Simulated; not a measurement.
## Mo₂C: what changed settings do

All trials start from this input:

```yaml
crystal:
  lattice:
    - [3.0560497016, 0.0, 0.0]
    - [-1.5280248508, 2.6466166768, 0.0]
    - [0.0, 0.0, 4.63895685]
  atoms:
    - { symbol: Mo, position: [0.33333333, 0.66666667, 0.24976843] }
    - { symbol: Mo, position: [0.66666667, 0.33333333, 0.75023157] }
    - { symbol: C, position: [0.0, 0.0, 0.5] }
basis:
  ecutwfc: 420
kpoints:
  mp_grid: { grid: [9, 9, 6] }
hamiltonian:
  xc: pbe
scf:
  occupations: { method: gaussian, width: 0.1 }
output:
  forces: true
  stress: true
  eigenvalues: true
```

Command:

```bash
dft run input.yaml --threads 1 --pin off --max-ram 1331MiB --backend cpu --events-out ev --progress --plain --runs-dir out
```

The run converges in 6 SCF iterations on 62 irreducible k-points: pressure 1.88 GPa, largest force 0.044 eV/Å, no gap.

These settings were drawn at random to show what each does; none of the numbers is a converged property of the crystal. Each trial's input is given as a difference from the reference's; energies are extrapolated to zero smearing where there is one, and pressure is positive in compression. Charged cells sit in a uniform background, and their pressures hang on that convention.

Trial 1 (origin moved):

```diff
 crystal:
   atoms:
-    - { symbol: Mo, position: [0.33333333, 0.66666667, 0.24976843] }
-    - { symbol: Mo, position: [0.66666667, 0.33333333, 0.75023157] }
-    - { symbol: C, position: [0.0, 0.0, 0.5] }
+    - { symbol: Mo, position: [0.6583333333, 0.6786666667, 0.68176843], spin: 4.0 }
+    - { symbol: Mo, position: [0.9916666667, 0.3453333333, 1.18223157], spin: 4.0 }
+    - { symbol: C, position: [0.325, 0.012, 0.932] }
+total_charge: -2
 basis:
-  ecutwfc: 420
+  ecutwfc: 390
 scf:
+  lower_state_search: "off"
+  convergence: { dr2_threshold: "1e-4 eV" }
 output:
+  populations: true
+magnetization:
+  spin_polarized: true
```

The run converges in 15 SCF iterations on 62 irreducible k-points: pressure -28.61 GPa (with the neutralising background of the charged cell), largest force 0.492 eV/Å, no gap, cell moment 0.00 μB. It warns that the cutoff lies under the recommended one, 420 eV for these potentials; that the SCF threshold is loose for the forces; that the starting moments were lost; that the SCF threshold is loose for the stress.

Trial 2 (origin moved):

```diff
 crystal:
   atoms:
-    - { symbol: Mo, position: [0.33333333, 0.66666667, 0.24976843] }
-    - { symbol: Mo, position: [0.66666667, 0.33333333, 0.75023157] }
-    - { symbol: C, position: [0.0, 0.0, 0.5] }
+    - { symbol: Mo, position: [0.6603333333, 0.9576666667, 1.05176843] }
+    - { symbol: Mo, position: [0.9936666667, 0.6243333333, 1.55223157] }
+    - { symbol: C, position: [0.327, 0.291, 1.302] }
 basis:
+  precision: f64
```

The run converges in 6 SCF iterations on 62 irreducible k-points: the reference's energy to 0.01 meV per atom, pressure 1.88 GPa, largest force 0.044 eV/Å, no gap.

Trial 3:

```diff
 scf:
+  n_extra_bands: 0
+  max_iter: 51
+magnetization:
+  spin_polarized: true
```

The program refuses the input:

```text
Error: inconsistent input (scf.n_extra_bands, scf.occupations.method): n_bands = 16 leaves no empty band above the 16 bands per channel that the deck's 32 electrons occupy, and the occupations search for the Fermi level (a smearing at a finite width, or tetrahedra): a level found among occupied bands alone can fill a metal as an insulator …
```

Next try, with these keys changed back:

```diff
 scf:
-  n_extra_bands: 0
```

The run converges in 13 SCF iterations on 62 irreducible k-points: the reference's energy to 0.01 meV per atom, pressure 1.88 GPa, largest force 0.044 eV/Å, no gap, cell moment 0.00 μB. It warns that no starting moments were given.

Trial 4:

```diff
 basis:
-  ecutwfc: 420
+  ecutwfc: "23 Ry"
 kpoints:
-  mp_grid: { grid: [9, 9, 6] }
+  mp_grid: { grid: [3, 3, 1] }
+  band_path: { path: [VBM, CBM], npoints: 5 }
```

The run converges in 7 SCF iterations on 3 irreducible k-points: energy 18.0 meV per atom below the reference, pressure 2.07 GPa, largest force 1.980 eV/Å, no gap. It warns that the cutoff lies under the recommended one, 420 eV for these potentials.

Trial 5:

```diff
 basis:
-  ecutwfc: 420
+  ecutwfc: "37 Ry"
 kpoints:
+  band_path: { path: [VBM, CBM], npoints: 5 }
```

The run converges in 6 SCF iterations on 62 irreducible k-points: energy 1.65 meV per atom below the reference, pressure 1.87 GPa, largest force 0.045 eV/Å, no gap.

Trial 6 (origin moved):

```diff
 crystal:
   atoms:
-    - { symbol: Mo, position: [0.33333333, 0.66666667, 0.24976843] }
-    - { symbol: Mo, position: [0.66666667, 0.33333333, 0.75023157] }
-    - { symbol: C, position: [0.0, 0.0, 0.5] }
+    - { symbol: Mo, position: [0.9993333333, 1.3696666667, 0.52176843] }
+    - { symbol: Mo, position: [1.3326666667, 1.0363333333, 1.02223157] }
+    - { symbol: C, position: [0.666, 0.703, 0.772] }
 basis:
-  ecutwfc: 420
+  ecutwfc: "12 Ha"
 kpoints:
+  band_path: { path: [VBM, CBM], npoints: 5 }
 hamiltonian:
-  xc: pbe
+  xc: revpbe
 scf:
+  convergence: { dr2_threshold: "1e-11 eV" }
+magnetization:
+  spin_polarized: true
+  initial_magnetization: 0.0
+  spin_locking: { lock_magnetization: hard }
```

The run converges in 11 SCF iterations on 62 irreducible k-points: pressure 4.83 GPa, largest force 0.031 eV/Å, no gap, cell moment 0.00 μB. It warns that the cutoff lies under the recommended one, 420 eV for these potentials; that no starting moments were given. Forces of revPBE on these PAW sets can be off by 10 %.

Trial 7:

```diff
 kpoints:
-  mp_grid: { grid: [9, 9, 6] }
+  mp_grid: { grid: [6, 6, 4] }
 hamiltonian:
+  hubbard: { sites: [{ species: Mo, l: d, u: 6.7, j: 1.0 }] }
 scf:
-  occupations: { method: gaussian, width: 0.1 }
+  occupations: { method: tetrahedron }
```

The run converges in 13 SCF iterations on 24 irreducible k-points: pressure 2.89 GPa, largest force 0.003 eV/Å, no gap. It warns that the printed bands weren't solved further after the SCF; that the count of filled bands differs between k-points; that forces and stress under tetrahedra may miss the energy's slope. Under a U the state reached may not be the lowest.

Trial 8:

```diff
-basis:
-  ecutwfc: 420
+basis: {}
 hamiltonian:
+  dispersion: d4
+  pseudopotentials: { kind: nc }
```

The run converges in 9 SCF iterations on 62 irreducible k-points: at 1116 eV, the cutoff that these potentials take when none is typed, pressure -4.23 GPa, largest force 0.062 eV/Å, no gap.

Trial 9 (origin moved):

```diff
 crystal:
   atoms:
-    - { symbol: Mo, position: [0.33333333, 0.66666667, 0.24976843] }
-    - { symbol: Mo, position: [0.66666667, 0.33333333, 0.75023157] }
-    - { symbol: C, position: [0.0, 0.0, 0.5] }
+    - { symbol: Mo, position: [1.0343333333, 1.4656666667, 0.51276843] }
+    - { symbol: Mo, position: [1.3676666667, 1.1323333333, 1.01323157] }
+    - { symbol: C, position: [0.701, 0.799, 0.763] }
 basis:
+  precision: f64
 kpoints:
-  mp_grid: { grid: [9, 9, 6] }
+  mp_grid: { grid: [3, 3, 1] }
 scf:
-  occupations: { method: gaussian, width: 0.1 }
+  occupations: { method: tetrahedron }
+  mixing: { beta: 0.1 }
+  convergence: { dr2_threshold: "1e-7 eV" }
+  max_iter: 87
 output:
+  dos: { projected: true }
```

The run converges in 8 SCF iterations on 3 irreducible k-points: energy 49.6 meV per atom below the reference, pressure 2.17 GPa, largest force 1.971 eV/Å, no gap. It warns that the printed bands weren't solved further after the SCF; that the SCF threshold is loose for the stress; that forces and stress under tetrahedra may miss the energy's slope.

Trial 10 (origin moved):

```diff
 crystal:
   atoms:
-    - { symbol: Mo, position: [0.33333333, 0.66666667, 0.24976843] }
-    - { symbol: Mo, position: [0.66666667, 0.33333333, 0.75023157] }
-    - { symbol: C, position: [0.0, 0.0, 0.5] }
+    - { symbol: Mo, position: [0.6773333333, 0.8786666667, 0.73076843], spin: 3.0 }
+    - { symbol: Mo, position: [1.0106666667, 0.5453333333, 1.23123157], spin: 3.0 }
+    - { symbol: C, position: [0.344, 0.212, 0.981] }
 basis:
+  precision: f64
 hamiltonian:
+  hubbard: { sites: [{ species: Mo, l: d, u_eff: 0.83 }] }
 scf:
-  occupations: { method: gaussian, width: 0.1 }
+  occupations: { method: tetrahedron }
+  lower_state_search: "off"
+  max_iter: 71
 output:
+  populations: true
+magnetization:
+  spin_polarized: true
+  initial_magnetization: 7.5
+  spin_locking: { lock_magnetization: hard }
```

The run converges in 11 SCF iterations on 62 irreducible k-points: pressure 73.33 GPa, largest force 0.786 eV/Å, no gap, cell moment 7.50 μB. It warns that the printed bands weren't solved further after the SCF; that the count of filled bands differs between k-points; that the state wasn't tested for a lower one; that the SCF threshold is loose for the stress; that forces and stress under tetrahedra may miss the energy's slope.

Trial 11:

```diff
 kpoints:
-  mp_grid: { grid: [9, 9, 6] }
+  mp_grid: { grid: [1, 9, 1], shift: [0.25, 0.25, 0.25] }
 scf:
-  occupations: { method: gaussian, width: 0.1 }
+  occupations: { method: cold, width: "0.01 Ry" }
+  n_extra_bands: 2
 output:
-  forces: true
+  forces: false
```

The run converges in 7 SCF iterations on 9 irreducible k-points: energy 45.6 meV per atom below the reference, pressure 0.19 GPa, no gap. It warns that the mesh lowers the symmetry.

Trial 12:

```diff
 kpoints:
-  mp_grid: { grid: [9, 9, 6] }
+  mp_grid: { grid: [3, 3, 1], shift: [0, 0, 0.5] }
 scf:
+  n_extra_bands: 2
+  max_iter: 60
```

The run converges in 7 SCF iterations on 3 irreducible k-points: energy 284 meV per atom above the reference, pressure 8.42 GPa, largest force 0.532 eV/Å, gap on the sampled k-points 0.93 eV (the reference is a metal, so it comes from the sampling or the changed settings).

Wall-clock times with 3 atoms in the input, where recorded: PBE single point (9 runs), 0.33 to 5.1 s each; PBE+U single point (2 runs), 1.5 to 5.5 s each; PBE+D4 single point, 4.7 s; revPBE single point, 5.9 s. They ran on one thread (processor not recorded). Each time covers all that its run computed. The program was a development build.
